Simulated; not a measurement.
## In: pressure and largest V_zz against volume scale

Results calculated with an electronic-structure code, not measured. Periodic Kohn-Sham DFT of a crystal at fixed atoms, scaled to volume_scale times the given cell; pressure positive in compression, energy less spherical unpolarised free atoms, largest_vzz the field gradient of largest size among the nuclei.

The cell before it is scaled or strained (space group R-3m, No. 166):
```
In
1.0
      1.6696     0.9640     8.2075
     -1.6696     0.9640     8.2075
      0.0000    -1.9279     8.2075
In
3
Direct
  0.00000 0.00000 0.00000
  0.77801 0.77801 0.77801
  0.22199 0.22199 0.22199
```

Settings of every row: method frozen-core PAW; functional PBE; relativity scalar; k mesh 14x14x14; filling fermi-dirac; smearing width 0.05 eV; wave cutoff 420 eV; paw set soft_2.

Atom start moment: 0 on all atoms.

Limits: field gradient without spin-orbit coupling on heavy atoms; no gap: field gradients move with the k mesh; the cell comes from a prototype or a list of computed structures and needn't be the stable phase.

```
row  volume scale  V (Å³/atom)  pressure (GPa)  largest V_zz (1e21 V/m^2)
  1          0.94       24.834           4.808                     -0.499
  2          0.96       25.362               ?                          ?
  3          0.98       25.891           2.621                     -0.488
  4          0.99       26.155            2.15                     -0.485
  5             1       26.419           1.705                     -0.482
  6          1.01       26.683           1.286                     -0.479
  7          1.02       26.947            0.89                     -0.475
  8          1.04       27.476           0.165                     -0.469
  9          1.06       28.004          -0.481                     -0.463
```

Question: what pressure and largest V_zz should row 2 give?

Worked fit of pressure. Take u = (V_r/V)^(2/3) − 1 with V_r = 26.551 Å³ an atom, which is twice the finite (Eulerian) strain; such expansions in the strain, on which the Birch-Murnaghan equation of state is built, carry the rest volume and the bulk modulus. The shown rows have u = 0.04558, 0.01692, 0.01007, 0.00333, -0.0033, -0.00982, -0.02257, -0.0349. Least squares give pressure = 1.4926 + 63.247 × u + 199.14 × u² + 200 × u³ GPa; a parabola predicts inner rows, each left out in turn, worse (root mean square 0.003 against 0.00072 GPa). The rows lie off it by 0.000, 0.000, 0.000, 0.000, 0.000, -0.001, 0.001, 0.000. The pressure vanishes at u = -0.0256, or V = 27.6 Å³ an atom, and there the bulk modulus at fixed shape and fractions is B = −V dP/dV = (2/3)(1 + u) dP/du = 34.7 GPa. Letting shape and atoms relax would as a rule lower it, by much in layered, chain or molecular crystals. The withheld row has u = 0.03101, so the fit gives 1.4926 + 63.247 × (0.03101) + 199.14 × (0.03101)² + 200 × (0.03101)³ = 3.651 GPa.

The calculation gave 3.65 GPa. The fit lies 0.001 GPa (0.019 % of the column's range) above it, one unit of the last digit.

Worked fit of largest V_zz. Take t = volume scale − 1. The shown rows have t = -0.06, -0.02, -0.01, 0, 0.01, 0.02, 0.04, 0.06. Their means are 0.005 and -0.48 1e21 V/m^2; the sums about the means are S_tt = 0.0096 and S_ty = 0.00292, whose ratio is the slope. Least squares give largest V_zz = −0.4815 + 0.304 × t 1e21 V/m^2. The rows lie off it by 0.001, 0.000, 0.000, -0.001, -0.001, 0.000, 0.000, 0.000. The withheld row has t = -0.04, so the fit gives −0.4815 + 0.304 × (-0.04) = -0.494 1e21 V/m^2.

The calculation gave -0.494 1e21 V/m^2. The fit meets it to the printed digit.

Time and hardware: 9 timed runs behind this (inputs of 3 atoms) took 12 to 45 s of wall time each (median 22 s), on one thread of various AMD EPYC, Arm Neoverse and Intel Xeon processors. Launch command: `dft run input.yaml --threads 1 --pin off --max-ram 6144MiB --backend cpu --events-out ev --progress --plain --runs-dir out`. The hosts were shared with other jobs. The program was a development build.
